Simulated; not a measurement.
**InP3: ideal shear of a crystal plane**

Theory: DFT PBEsol, scalar-relativistic, plane waves, PAW. The runs took a 420 eV cutoff, a Γ-centred 7×7×4 mesh and Gaussian smearing (0.15 eV). No spin polarisation. Energies are free energies at this smearing, counted from the undisturbed cell; pressure is positive in compression.

The undisturbed cell (relaxed at this level; with this scan's settings it stands at -0.1 GPa; it needn't be the usual structure):

```
CELL_PARAMETERS angstrom
3.71499 -2.14485 -3.27938
0.00000 4.28970 -3.27938
7.42997 4.28970 6.55875
ATOMIC_POSITIONS crystal
In 0.72672 0.72672 0.63664
In 0.72672 0.72672 0.13664
In 0.27328 0.27328 0.86336
In 0.27328 0.27328 0.36336
P 0.75881 0.20529 0.89736
P 0.75881 0.20529 0.39736
P 0.20529 0.75881 0.89736
P 0.20529 0.75881 0.39736
P 0.20529 0.20529 0.62060
P 0.20529 0.20529 0.12060
P 0.24119 0.79471 0.60264
P 0.24119 0.79471 0.10264
P 0.79471 0.79471 0.87940
P 0.79471 0.79471 0.37940
P 0.79471 0.24119 0.60264
P 0.79471 0.24119 0.10264
```

The cut lies on the cell's a–b face, a (1 0 1) plane (indices in the standard cell, whose axes needn't be the Cartesian ones shown) of area 29.11 Å², between layers 2.21 Å apart. Vector c is tilted by f times 1·a − 1·b (length 7.430 Å) with the atoms' Cartesian places fixed: one unrelaxed fault a cell. The traction is dγ/du, the slope of γ against the slip u in Å. Some rows repeat others by symmetry and weren't run.

| f | γ (mJ/m²) | traction (GPa) |
| --- | --- | --- |
| 0.0000 | 0 | 0.0 |
| 0.0833 | 391 | 12.3 |
| 0.1667 | 1357 | 16.2 |
| 0.2500 | 1843 | -2.7 |
| 0.3333 | 1321 | -11.1 |
| 0.4167 | 678 | -8.8 |
| 0.5000 | 367 | 0.0 |
| 0.5833 | 678 | 8.8 |
| 0.6667 | 1321 | 11.1 |
| 0.7500 | 1843 | 2.7 |
| 0.8333 | 1357 | -16.2 |
| 0.9167 | 391 | -12.3 |

**Question.** Read off the first barrier and the stress needed to climb it, and compare with Frenkel's sinusoid.

**Answer.** The traction changes sign between f = 0.167 and 0.250, so by linear interpolation the first maximum lies at f = 0.238, a slip of 1.77 Å, with γ ≈ 1852 mJ/m², which stands in for the unstable fault energy γ_us, and the steepest sampled slope before it is 16.2 GPa. A sinusoid γ = γ_us sin²(πu/λ) with its maximum there has λ = 3.54 Å and a largest slope πγ_us/λ = 16.4 GPa (1 mJ/m² per Å = 0.01 GPa). The stand-in is too high: the stress and forces give a traction of 2.7 GPa across the line at this point, so it is no saddle, and slip that bends off the line crosses lower.

**Question.** Is there a metastable fault on this line?

**Answer.** The samples dip to a local minimum of 367 mJ/m² at f = 0.500. If it survives relaxation and slip across the line, it is a planar fault that lets a dislocation split into partials, more widely the lower its energy (an antiphase boundary, where the slip puts unlike atoms in each other's places).

The cut is rigid; relaxing the faces lowers these energies and usually the stresses.

In a metal these slopes depend on the k mesh and the smearing.

Cost: 7 runs of about 8.1 core-minutes in all, on Intel Xeon 6975P-C (Granite Rapids) (shared hosts).